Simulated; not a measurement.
# Cs2PtC2: energy from the work of forces and stress

```yaml
crystal:
  lattice:
    - [5.63010, 0.00000, 0.00000]
    - [-2.81505, 4.87581, 0.00000]
    - [0.00000, 0.00000, 5.22940]
  atoms:
    - { symbol: Cs, position: [0.33333, 0.66667, 0.26830] }
    - { symbol: Cs, position: [0.66667, 0.33333, 0.73170] }
    - { symbol: Pt, position: [0.00000, 0.00000, 0.00000] }
    - { symbol: C, position: [0.00000, 0.00000, 0.37950] }
    - { symbol: C, position: [0.00000, 0.00000, 0.62050] }
```

These are results of DFT PBE, scalar-relativistic, plane waves, PAW, not measurements.

Cutoff 420 eV; k points 6×6×6 on the computed 5-atom cell (Γ-centred); Gaussian smearing, width 0.02 eV; no spin polarisation.

At the start the stress (GPa, compression positive, xx yy zz yz xz xy) is 1.14 1.14 2.10 0.00 0.00 0.00 and the forces (eV/Å) are Cs1 (0.00, 0.00, 0.03); Cs2 (0.00, 0.00, -0.03); Pt3 (0.00, 0.00, 0.00); C4 (0.00, 0.00, -0.80); C5 (0.00, 0.00, 0.80). Each variant moves atoms by u and then strains the cell by ε, so an atom ends at (r + u)(1 + ε); shears are tensor components, each standing twice in ε. The starting volume is 143.55 Å³.

Variant 1: strain (xx yy zz yz xz xy, %) 1.31 1.31 7.31 0.00 0.00 0.00, moves (Å) Cs1 (0.000, 0.000, 0.109); Cs2 (0.000, 0.000, -0.109); C4 (0.000, 0.000, -0.211); C5 (0.000, 0.000, 0.211). There the stress is 1.27 1.27 -16.03 0.00 0.00 0.00 GPa and the forces (eV/Å) are Cs1 (0.00, 0.00, 0.00); Cs2 (0.00, 0.00, 0.00); Pt3 (0.00, 0.00, 0.00); C4 (0.00, 0.00, 5.37); C5 (0.00, 0.00, -5.37).

Variant 2: no strain, moves (Å) C4 (0.000, 0.090, 0.000). There the stress is 1.01 1.30 1.75 -0.10 0.00 0.00 GPa and the forces (eV/Å) are Cs1 (0.00, 0.10, 0.02); Cs2 (0.00, 0.01, -0.03); Pt3 (0.00, 0.29, -0.02); C4 (0.00, -0.47, -0.59); C5 (0.00, 0.07, 0.61).

Variant 3: strain (xx yy zz yz xz xy, %) -1.80 -1.80 -3.30 0.00 0.00 0.00, moves (Å) Cs1 (0.000, 0.000, 0.092); Cs2 (0.000, 0.000, -0.092); C4 (0.000, 0.000, 0.021); C5 (0.000, 0.000, -0.021). There the stress is 2.49 2.49 20.05 0.00 0.00 0.00 GPa and the forces (eV/Å) are Cs1 (0.00, 0.00, -0.08); Cs2 (0.00, 0.00, 0.08); Pt3 (0.00, 0.00, 0.00); C4 (0.00, 0.00, -7.69); C5 (0.00, 0.00, 7.69).

Variant 4: strain (xx yy zz yz xz xy, %) 2.77 3.67 4.72 -0.93 0.00 0.00, moves (Å) Cs1 (-0.043, -0.172, 0.101); Cs2 (-0.043, 0.172, -0.101); Pt3 (-0.344, 0.000, 0.000); C4 (0.215, -0.087, 0.044); C5 (0.215, 0.087, -0.044). There the stress is -1.54 -0.62 -4.57 0.75 0.00 0.00 GPa and the forces (eV/Å) are Cs1 (0.12, 0.16, -0.20); Cs2 (0.12, -0.16, 0.20); Pt3 (3.02, 0.00, 0.00); C4 (-1.63, 0.06, -3.42); C5 (-1.63, -0.06, 3.42).

Estimate each change of free energy from forces and stresses by the trapezoid rule along the path (r + tu)(1 + tε), t from 0 to 1, and compare with the computed change.

The derivative of the energy along the path is −F·u(1 + tε) for the atoms and −V σ(1 + tε)⁻¹ : ε for the cell, with F, σ and V taken at t (σ positive in compression; 1 eV/Å³ = 160.2 GPa). Averaging t = 0 and t = 1 gives, in meV per atom:
```json
{"variant": "1", "work on atoms": "208.8", "work on cell": "88.1", "sum": "296.9", "computed": "686.0"}
{"variant": "2", "work on atoms": "4.2", "work on cell": "0.0", "sum": "4.2", "computed": "4.1"}
{"variant": "3", "work on atoms": "35.8", "work on cell": "74.7", "sum": "110.6", "computed": "105.6"}
{"variant": "4", "work on atoms": "229.0", "work on cell": "12.7", "sum": "241.7", "computed": "282.9"}
```

The rule is exact for a quadratic energy surface and overshoots a term ct³ by c/2, so the difference between the last two columns measures the net anharmonic part along the path (terms of opposite sign can cancel, and the finite basis adds a little): 1 to 57 % here. The largest difference belongs to a path far outside the harmonic range.

Spin-orbit coupling is left out, which matters for the bands of heavy elements. Some of these cells have no gap on the mesh, and for them the smearing is narrow.

Cost: 5 timed runs behind this (PBE single point; inputs of 5 atoms) took 11 to 33 s of wall time each (median 12 s), on one thread (processor not recorded). Launch command: `dft run input.yaml --threads 1 --pin off --max-ram 1331MiB --backend cpu --events-out ev --progress --plain --runs-dir out`. The program was a development build.
